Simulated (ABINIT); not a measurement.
A run of ABINIT 10.8.3 (patched build):

The input run.abi:

```
# Datasets: ground state, then fixed potential
ndtset 2

# Pseudopotentials
pp_dirpath "./"
pseudos "In.GGA_PBE-JTH.xml, P.GGA_PBE-JTH.xml"

# Structure
acell 3*1.0
rprim
     7.8765875919     0.0000000000     0.0000000000
    -3.9382937958     6.8213249496     0.0000000000
     0.0000000000     0.0000000000    12.9257079275
ntypat 2
znucl 49 15
natom 4
typat 1 1 2 2
xred
     0.3333333333     0.6666666667     0.0001962500
     0.6666666667     0.3333333333     0.5001962500
     0.3333333333     0.6666666667     0.3748047500
     0.6666666667     0.3333333333     0.8748047500

# Plane-wave basis
ecut 22.0
pawecutdg 44.0

# Exchange and correlation
ixc -150130

# Bands and occupations
occopt 3
tsmear 0.05 eV

# SCF cycle
nstep 100

# Output
iomode 3
prtwf 0
prteig 0
prtebands 0
enunit 1
prtden1 1

# Dataset 1
kptopt1 1
ngkpt1 7 7 4
nshiftk1 1
shiftk1 0.0 0.0 0.0
nband1 22
tolvrs1 1.0e-9

# Dataset 2: bands along G-M-K-G-A-L-H-A
iscf2 -2
getden2 1
nband2 28
nbdbuf2 4
tolwfr2 1.0e-11
kptopt2 -7
ndivsm2 6
prteig2 1
kptbounds2
     0.0000000000     0.0000000000     0.0000000000
     0.5000000000     0.0000000000     0.0000000000
     0.3333333333     0.3333333333     0.0000000000
     0.0000000000     0.0000000000     0.0000000000
     0.0000000000     0.0000000000     0.5000000000
     0.5000000000     0.0000000000     0.5000000000
     0.3333333333     0.3333333333     0.5000000000
     0.0000000000     0.0000000000     0.5000000000
```

Potentials or basis: JTH PAW PBE v2.0.

Command:

```bash
$ abinit run.abi > log 2>&1
```

Hardware: 1 thread of Arm Neoverse V1, on a shared host.

Q: How long does it take, and how much memory?

A: Wall time 3.4 min on 1 thread of Arm Neoverse V1, with other jobs on the host, peak memory 0.23 GiB. Counts: scf iterations 11, mpi ranks 1, k points 24, bands 22, plane waves 3446.
